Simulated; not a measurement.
## Pb: the effect of functional

Pb:

```
Pb
1.0
    -2.01849    2.01849    2.01849
     2.01849   -2.01849    2.01849
     2.01849    2.01849   -2.01849
Pb
1
Direct
  0.00000 0.00000 0.00000
```

This isn't the form of Pb at room conditions, which is fcc.

The cell isn't the ideal one: volume scaled by 1.06.

Alike in all runs:

* Program: an electronic-structure code
* Task: single point
* Potentials or basis: all-electron LAPW, scalar-relativistic
* Cutoff: 155 eV (chosen from the basis error)
* Basis error allowed: 0.001 eV/atom
* k mesh: 9 × 9 × 9
* Occupations: fermi-dirac, width 0.05 eV
* Spin: no spin polarisation

```tsv
functional	pressure (GPa)
LDA	?
PBEsol	-3.7
r2SCAN	-2.5
```

Q: What does the run with functional LDA give?

A: Pressure -5.0 GPa.

Wall-clock times: PBEsol single point, 3 s; LDA single point, 3.2 s; r2SCAN single point, 4.5 s. They ran on one thread of Arm Neoverse V2. Each time covers all that its run computed. The hosts were shared, and the program was a development build.
